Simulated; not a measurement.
Cs3ZnCl5: field gradients at two levels of theory

Cell: a computed structure from the Materials Project (it need not be an observed phase).

Space group I4/mcm (No. 140); a = 9.2634, c = 14.5037 Å.

| site | Wyckoff | site symmetry | x | y | z |
| --- | --- | --- | --- | --- | --- |
| Cs1 | 8h | m.2m | 0.6635 | 0.1635 | 0.0000 |
| Cs3 | 4a | 422 | 0.0000 | 0.0000 | 0.2500 |
| Zn | 4b | -42m | 0.0000 | 0.5000 | 0.2500 |
| Cl9 | 16l | ..m | 0.8604 | 0.6396 | 0.3420 |
| Cl12 | 4c | 4/m.. | 0.0000 | 0.0000 | 0.0000 |

One atom of each set is listed; the run and its k-mesh use a cell of 18 atoms with edges of 9.77, 9.77, 9.77 Å.

First run. Method: Kohn–Sham DFT, PBE, plane waves and PAW, scalar-relativistic, 420 eV cutoff, Γ-centred 4×4×4 k-points, Fermi–Dirac smearing 0.02 eV.

```json
{"site": "Cs1", "V_zz (10²¹ V/m²)": "-6.03", "η": "0.04"}
{"site": "Cs3", "V_zz (10²¹ V/m²)": "-3.45", "η": "0.00"}
{"site": "Zn", "V_zz (10²¹ V/m²)": "-0.46", "η": "0.00"}
{"site": "Cl9", "V_zz (10²¹ V/m²)": "10.78", "η": "0.04"}
{"site": "Cl12", "V_zz (10²¹ V/m²)": "0.37", "η": "0.00"}
```

Second run. The same atoms and settings, except that the functional is r2SCAN and the cutoff is 500 eV.

Question: Given the first result, estimate the second.

Answer: 

```csv
site,V_zz,η,change of V_zz
Cs1,-6.28,0.08,-0.25
Cs3,-3.73,0.00,-0.28
Zn,-0.47,0.00,-0.01
Cl9,9.93,0.05,-0.85
Cl12,0.47,0.00,+0.10
```

The largest change of V_zz is on Cl9, from 10.78 to 9.93. In per cent, |V_zz| changes by +4 to +8 on Cs, -8 on Cl (all sites that start above 0.5).

Without spin–orbit coupling (the program notes it for Cs) the gradients can shift by some per cent, and by up to a factor of two, as the program warns.
For the second run: With these PAW files V_zz is typically within 2 to 3 % of all-electron values, but misses above 10 % occur on Zn.

Time and hardware: of two timed runs behind this (inputs of 18 atoms), the shorter needed 99 s of wall time and the longer 3.5 min, on one thread of AMD EPYC 7R43 (Zen 3). Launch command: `dft run input.yaml --threads 1 --pin off --max-ram 2560MiB --backend cpu --events-out ev --progress --plain --runs-dir out`. The hosts were shared, so the times are rough. The program was a development build.
